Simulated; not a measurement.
Input and command of a calculation (plane waves; scalar-relativistic PAW potentials unless the input names others):

```yaml
crystal:
  lattice:
    - [3.9472321067, -7.1762e-06, 5.39721e-05]
    - [-7.1762e-06, 3.9472167881, 3.52254e-05]
    - [5.39721e-05, 3.52254e-05, 3.9468867016]
  atoms:
    - { symbol: Sr, position: [0.0001625473, -9.32393e-05, 0.0002489181] }
    - { symbol: Ti, position: [0.5001575097, 0.4999189889, 0.5002511392] }
    - { symbol: O, position: [-9.91964e-05, 0.5000537369, 0.4998261509] }
    - { symbol: O, position: [0.4998886779, 5.20103e-05, 0.4998280321] }
    - { symbol: O, position: [0.4998904615, 0.5000685031, -0.0001542402] }
basis:
  ecutwfc: "400 K"
kpoints:
  mp_grid: { grid: [6, 6, 6] }
hamiltonian:
  xc: pbe
  hubbard: { sites: [{ species: Ti, l: d, u_eff: 4.0 }] }
scf:
  occupations: { method: gaussian, width: 0.05 }
  max_iter: 75
output:
  forces: true
  eigenvalues: true
  stress: true
```

```bash
dft run input.yaml --threads 1 --pin off --max-ram 2560MiB --backend cpu --events-out ev --progress --plain --runs-dir out
```

Question: Will this input run?

Answer: The program refuses it, because of a cutoff in the wrong unit (basis.ecutwfc: 420 → "400 K"). With the sound run's settings it is accepted.

Abridged log:
```
Error: inconsistent input (basis.ecutwfc, kpoints): the smallest per-k basis holds n_pw = 0 plane waves (k-point 1, counted from 0 among those solved) but the deck needs at least 21 band(s) per channel, and no run solves more bands than the smallest per-k basis has plane waves; raise basis.ecutwfc until the smallest per-k basis, which caps the automatic band count, holds at least 21 plane waves
```